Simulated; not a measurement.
Cell and atoms are relaxed with the symmetry kept. Start:

```yaml
crystal:
  lattice:
    - [4.66800, 0.00000, 0.00000]
    - [0.00000, 4.66800, 0.00000]
    - [0.00000, 0.00000, 4.66800]
  atoms:
    - { symbol: Be, position: [0.84400, 0.84400, 0.84400] }
    - { symbol: Be, position: [0.65600, 0.15600, 0.34400] }
    - { symbol: Be, position: [0.34400, 0.65600, 0.15600] }
    - { symbol: Be, position: [0.15600, 0.34400, 0.65600] }
    - { symbol: Au, position: [0.15000, 0.15000, 0.15000] }
    - { symbol: Au, position: [0.35000, 0.85000, 0.65000] }
    - { symbol: Au, position: [0.65000, 0.35000, 0.85000] }
    - { symbol: Au, position: [0.85000, 0.65000, 0.35000] }
```

Level of theory: DFT PBE, scalar-relativistic, plane waves, PAW.

Cutoff 420 eV; k points 8×8×8 on the computed 8-atom cell (Γ-centred); Gaussian smearing, width 0.10 eV; no spin polarisation.

Question: What does it relax to?

Answer: The volume rises by 0.36 Å³/atom to 13.08 Å³/atom, and the energy falls by 6.7 meV/atom. Final structure:
```yaml
crystal:
  lattice:
    - [4.71173, 0.00000, 0.00000]
    - [0.00000, 4.71173, 0.00000]
    - [0.00000, 0.00000, 4.71173]
  atoms:
    - { symbol: Be, position: [0.84612, 0.84612, 0.84612] }
    - { symbol: Be, position: [0.65388, 0.15388, 0.34612] }
    - { symbol: Be, position: [0.34612, 0.65388, 0.15388] }
    - { symbol: Be, position: [0.15388, 0.34612, 0.65388] }
    - { symbol: Au, position: [0.15486, 0.15486, 0.15486] }
    - { symbol: Au, position: [0.34514, 0.84514, 0.65486] }
    - { symbol: Au, position: [0.65486, 0.34514, 0.84514] }
    - { symbol: Au, position: [0.84514, 0.65486, 0.34514] }
```

Course of the relaxation (steps run on the plane waves of an earlier cell, and the basis is chosen afresh near the end, so energy and pressure can step there; trial steps that raised the energy were taken back; energies are free energies):

```
step E − E_final (meV/atom) largest force component (eV/Å) P (GPa) V (Å³/atom)
   1                     6.7                           0.075     4.71        12.71
   2                     3.4                           0.032    -2.92        13.36
   3                     0.7                           0.038    -0.29        13.11
   4                     0.3                           0.019    -0.11        13.09
   5                     0.1                           0.000     0.00        13.08
   6                     0.0                           0.000     0.00        13.08
```

Spin–orbit coupling is left out, which can shift energies with elements as heavy as these.

Cost: 1 run of about 2 core-minutes, on Arm Neoverse V2 (shared hosts).